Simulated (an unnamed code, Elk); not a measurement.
unnamed-code LAPW against Elk on HfO₂

```
CELL_PARAMETERS angstrom
0.00000 2.55750 2.55750
2.55750 0.00000 2.55750
2.55750 2.55750 0.00000
ATOMIC_POSITIONS crystal
Hf 0.00000 0.00000 0.00000
O 0.25000 0.25000 0.25000
O 0.75000 0.75000 0.75000
```

Atoms are numbered in the order listed.

The cell is COD entry 9009016, as deposited and not checked against the literature; nothing was relaxed.

No spin–orbit coupling, which matters for the heavy atoms here.

All numbers are computed: DFT, PBE, all-electron LAPW, scalar-relativistic (unnamed code); DFT, PBE, all-electron APW+lo, Dirac cores, scalar-relativistic bands (Elk 11.2.3 with local patches).

For LAPW: a Γ-centred 9×9×9 k mesh, Fermi–Dirac smearing of 0.01 eV, basis error target 1 meV/atom, no spin polarisation. Elk uses a Γ-centred 9×9×9 k mesh, Fermi–Dirac smearing of 0.0136 eV, R·Kmax = 8 on the mean sphere radius, lmax = 10.

Levels are in eV from the valence-band top of each run, named by the unnamed code's filling and matched by band index.

(1) Give the gap or its absence and band levels at some symmetry points as each program finds them.

(2) How closely do the listed levels (all under 8 eV) agree, and where least?

## Answers

(1) Gap: 3.71 eV, direct at X (0.5, 0, 0.5).
```csv
quantity,unnamed code,Elk,difference
band gap (eV),3.713,3.729,+0.016
"third level below zero at W (0.500, 0.250, 0.750)",-2.534,-2.531,+0.003
"highest filled level at W (0.500, 0.250, 0.750)",-0.201,-0.199,+0.002
"lowest empty level at W (0.500, 0.250, 0.750)",4.712,4.729,+0.017
"third empty level at W (0.500, 0.250, 0.750)",6.857,6.893,+0.036
"third level below zero at U (0.625, 0.250, 0.625)",-2.212,-2.209,+0.003
"highest filled level at U (0.625, 0.250, 0.625)",-0.330,-0.328,+0.002
"lowest empty level at U (0.625, 0.250, 0.625)",4.230,4.247,+0.017
"third empty level at U (0.625, 0.250, 0.625)",6.692,6.727,+0.035
"third level below zero at K (0.375, 0.375, 0.750)",-2.212,-2.209,+0.003
"highest filled level at K (0.375, 0.375, 0.750)",-0.330,-0.328,+0.002
"lowest empty level at K (0.375, 0.375, 0.750)",4.230,4.247,+0.017
"third empty level at K (0.375, 0.375, 0.750)",6.692,6.727,+0.035
```

(2) On average within 15 meV; the largest difference is 36 meV, for the third empty level at W (0.500, 0.250, 0.750). Mesh, smearing or basis can differ between the runs, so the differences give a measure of numerical error and don't rank the programs.

Wall time of the runs with 3 atoms in the input: unnamed code, 18 s on one thread (processor not recorded). Some hosts were shared with other jobs. The unnamed code was a development build.
